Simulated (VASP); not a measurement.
Runs of VASP 6.6.1 on BaO. The structure is cubic, space group Fm-3m (No. 225). Conventional cell: a = 5.500 Å, b = 5.500 Å, c = 5.500 Å, α = 90.00°, β = 90.00°, γ = 90.00°. Around Ba (site symmetry m-3m) lie 6 O at 2.75 Å. Around O (site symmetry m-3m) lie 6 Ba at 2.75 Å. 

```csv
task,level,spin,screening parameter,exchange at q = 0,gap on the mesh (eV),pressure (GPa)
single point,HSE06,"SOC, no magnetisation",0.2 1/A,-,-,3.1
band structure,HSE03,off,-,-,2.93,3.2
band structure,PBE0,off,-,truncated,3.90,3.1
band structure,HSE06,off,0.2 1/A,-,(a),3.1
```

Alike in all rows: potentials or basis VASP PAW PBE potentials, release 64 (Ba_sv, O); cell as given; k mesh 6 × 6 × 6; cutoff (eV) 520; smearing gaussian 0.02 eV.

Task: Estimate the missing entries.

Result: (a) 3.19.

Caveats: the PAW data sets were made with another functional, which shifts forces and pressure a little; spin-orbit coupling is left out, which moves the levels of the heavy elements (some runs).

A k mesh can miss the band edges, and rows without SOC leave out spin-orbit coupling on Ba.

Wall times with 2 atoms in the input: HSE06 single point with spin-orbit coupling, 18 min; PBE0 band structure, 23 min; HSE03 band structure, 23 min; HSE06 band structure, 24 min. They ran on 4 MPI ranks of Intel Xeon Platinum 8375C (Ice Lake). The times give a sense of scale, and aren't a controlled comparison. The hosts were shared with other jobs.
